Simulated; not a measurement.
## Zn3As2, one structure, two calculations

Cell: a COD entry, its atoms then relaxed with PBE in this cell.

Space group P4_2/nmc:1 (No. 137); a = 8.3160, c = 11.7600 Å.

```
site  Wyckoff  site symmetry       x       y       z
 Zn1       8g            .m.  0.0000  0.2273  0.1124
 Zn9       8g            .m.  0.0000  0.2755  0.3856
Zn17       8g            .m.  0.0000  0.2464  0.6446
As25       4c           2mm.  0.0000  0.0000  0.2459
As29       4d           2mm.  0.0000  0.5000  0.2473
As33       8f            ..2  0.2512  0.2512  0.0000
```

One atom of each set is listed.

First run. Method: Kohn–Sham DFT, PBE, plane waves and PAW, scalar-relativistic, 420 eV cutoff, Γ-centred 4×4×3 k-points, Fermi–Dirac smearing 0.05 eV.

| site | V_zz (10²¹ V/m²) | η |
| --- | --- | --- |
| Zn1 | 5.19 | 0.10 |
| Zn9 | 6.97 | 0.27 |
| Zn17 | -6.62 | 0.52 |
| As25 | -5.02 | 0.36 |
| As29 | -4.00 | 0.82 |
| As33 | 3.36 | 0.77 |

Second run. The same atoms and settings, except that the gradients are read without the response of the frozen cores to their surroundings (frozen_core: stored), which the first run includes.

**Question.** Given the first result, estimate the second.

**Answer.** 

| site | V_zz | η | change of V_zz |
| --- | --- | --- | --- |
| Zn1 | 5.13 | 0.10 | -0.06 |
| Zn9 | 6.79 | 0.24 | -0.18 |
| Zn17 | -6.48 | 0.52 | +0.14 |
| As25 | -4.82 | 0.36 | +0.20 |
| As29 | -3.85 | 0.81 | +0.15 |
| As33 | 3.18 | 0.77 | -0.18 |

The largest change of V_zz is on As25, from -5.02 to -4.82. In per cent, |V_zz| changes by -3 to -1 on Zn, -5 to -4 on As (all sites that start above 2).

With no gap above 0.1 eV, as in a metal, the gradients can converge slowly in k. Semilocal functionals make gaps too small and can close them, so the real compound need not be a metal.

Time and hardware: of two timed runs behind this (inputs of 40 atoms), the shorter took 81 s of wall time and the longer 4.1 min, on 4 threads of Intel Xeon Platinum 8488C (Sapphire Rapids). Launch command: `dft run input.yaml --threads 4 --pin off --max-ram 8192MiB --backend cpu --events-out ev --progress --plain --runs-dir out`. The hosts were shared, and the program was a development build.
